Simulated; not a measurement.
# Choice of functional: La

```
CELL_PARAMETERS angstrom
3.75000 0.00000 0.00000
-1.87500 3.24760 0.00000
0.00000 0.00000 6.07000
ATOMIC_POSITIONS crystal
La 0.33333 0.66667 0.25000
La 0.66667 0.33333 0.75000
```

Atoms are numbered in the order listed.

The cell is COD entry 9008503, as deposited and not checked against the literature; nothing was relaxed. It differs from other determinations.

No spin–orbit coupling, which matters for the heavy atoms here.

One fixed cell is solved with several functionals by full-potential LAPW, scalar-relativistically. A positive pressure means that the functional wants a larger cell.

The runs use a Γ-centred 11×11×6 k mesh, Fermi–Dirac smearing of 0.05 eV, basis error target 0.25 meV/atom, no spin polarisation.

```
setting  P (GPa)  lowest level at Γ above −25 eV, from the valence-band top or, without a gap, the Fermi level (eV)
    PBE     0.47                                                                                             -17.21
    LDA    -3.00                                                                                             -17.18
 PBEsol    -1.67                                                                                             -17.17
 r²SCAN     0.63                                                                                             -18.00
```

Timing: 4 timed runs behind this (inputs of 2 atoms) took 19 to 48 s of wall time each, on one thread of Arm Neoverse V1 (where recorded). Launch command of the longest: `dft run input.yaml --threads 1 --pin off --max-ram 2048MiB --backend cpu --events-out ev --progress --plain --runs-dir out`. Some hosts were shared, and the program was a development build.
